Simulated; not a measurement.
## Sn-119 Mössbauer parameters in Ag2SnO3

Cell: a Materials Project structure (computed, not necessarily an observed phase), atoms as given.

Space group P6_322 (No. 182); a = 5.6614, c = 12.7298 Å, γ = 120.00°.

| site | Wyckoff | site symmetry | x | y | z |
| --- | --- | --- | --- | --- | --- |
| Ag1 | 6g | .2. | 0.6787 | 0.6787 | 0.0000 |
| Ag3 | 2d | 3.2 | 0.6667 | 0.3333 | 0.2500 |
| Sn9 | 2c | 3.2 | 0.6667 | 0.3333 | 0.7500 |
| Sn10 | 2b | 3.2 | 0.0000 | 0.0000 | 0.7500 |
| O | 12i | 1 | 0.7201 | 0.6662 | 0.8380 |

One atom of each set is listed.

The numbers come from a DFT calculation (r2SCAN, plane waves and PAW, scalar-relativistic, 500 eV cutoff, Γ-centred 7×7×3 k-points, Fermi–Dirac smearing 0.05 eV).

Isomer shifts (against SnO₂) follow from the electron density at the nucleus, δ = α(ρ − ρ₀), with α = 0.093 mm s⁻¹ a₀³ and ρ₀ = 183072.84 a₀⁻³ from a line fitted to 8 measured compounds at this level of theory (rms miss 0.14 mm/s). ΔE_Q = ½eQV_zz(1 + η²/3)^½ with Q = -0.132 b for the 23.9 keV state.

Question: Where do the absorption lines lie?

Answer: Sn9 (2 atoms a cell): δ = 0.16, |ΔE_Q| = 0.24 mm/s, a doublet too narrow to resolve, seen as one line at 0.16 mm/s; Sn10 (2 atoms a cell): δ = 0.17, |ΔE_Q| = 0.26 mm/s, a doublet too narrow to resolve, seen as one line at 0.17 mm/s. Sites whose lines lie closer than the usual line width (about 0.8 mm/s) merge into common lines in a spectrum.

Without spin–orbit coupling (the program notes it for Sn) the gradients can shift by some per cent, and by up to a factor of two, as the program warns. With a gap of 0.21 eV under a smearing of 0.05 eV the band edges are partly filled, so small gradients can hang on the smearing and the k-mesh. With these PAW files V_zz is typically within 2 to 3 % of all-electron values, but misses above 10 % occur on Sn.

The run took 5 min of wall time (5 min of CPU time) and 1.8 GiB at its peak, on 1 thread of Arm Neoverse V1 (aarch64; 8 cores open to the job, memory cap 2.5 GiB, no GPU), a shared host with a load of 0.4 a core.
